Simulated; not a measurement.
CrB2 under changes of volume

One of the cells (7.817 Å³/atom); the others are scaled copies at fixed shape and fractional positions:

```
Cr B
1.0
     2.97000    0.00000    0.00000
    -1.48500    2.57210    0.00000
     0.00000    0.00000    3.07000
Cr B
1 2
Direct
  0.00000 0.00000 0.00000
  0.66667 0.33333 0.50000
  0.33333 0.66667 0.50000
```

| Property | Result |
| --- | --- |
| Program | unnamed code |
| Functional | PBEsol |
| Potentials or basis | all-electron LAPW, scalar-relativistic |
| Cutoff | 325 eV (chosen from the basis error) |
| Basis error allowed | 0.001 eV/atom |
| k mesh | 10 × 10 × 9 |
| Occupations | fermi-dirac, width 0.05 eV |
| Spin | collinear spin, ferromagnetic start |
| Starting moments | [3.0, 0.0, 0.0] μB |

| volume (Å³/atom) | energy over the lowest point (meV/atom) | pressure (GPa) | moment (μB per cell) |
| --- | --- | --- | --- |
| 7.348 | 1.69 | 4.7 | 0.84 |
| 7.505 | 0.00 | -1.3 | 0.93 |
| 7.661 | 3.94 | -6.7 | 1.04 |
| 7.817 | 12.75 | -11.4 | 1.15 |
| 7.974 | 25.95 | -15.6 | 1.25 |
| 8.130 | 43.15 | -19.4 | 1.34 |
| 8.286 | ? | ? | ? |

Q: What does the run at 8.286 Å³/atom give?

A: Energy over the lowest point 64.06 meV/atom; pressure -22.6 GPa; moment 1.45 μB per cell.

Worked out: A Birch-Murnaghan fit of order 3 (a polynomial in V^(-2/3)) to the other rows has its minimum at 7.47 Å³/atom with B0 = V·E''(V) = 277 GPa and B' = 4.4 at fixed shape and positions, which overstates the stiffness. It gives 63.77 meV/atom at 8.286 Å³/atom, against the run's 64.06, and -dE/dV = -22.9 GPa, against -22.6. A straight line through the other rows of the moment, of slope 0.652 μB per Å³/atom, extrapolates to 1.45 μB, against the run's 1.45.

Energies are extrapolated to zero smearing.

Caveats: a cell with one magnetic atom can't hold antiferromagnetic order, which such compounds often take.

Cost: 7 timed runs behind this (PBEsol single point; inputs of 3 atoms) needed 6.7 to 15 s of wall time each (median 6.8 s), on 4 threads of Arm Neoverse V2. Launch command: `dft run input.yaml --threads 4 --pin off --max-ram 12288MiB --backend cpu --events-out ev --progress --plain --runs-dir out`. The hosts were shared with other jobs. The program was a development build.
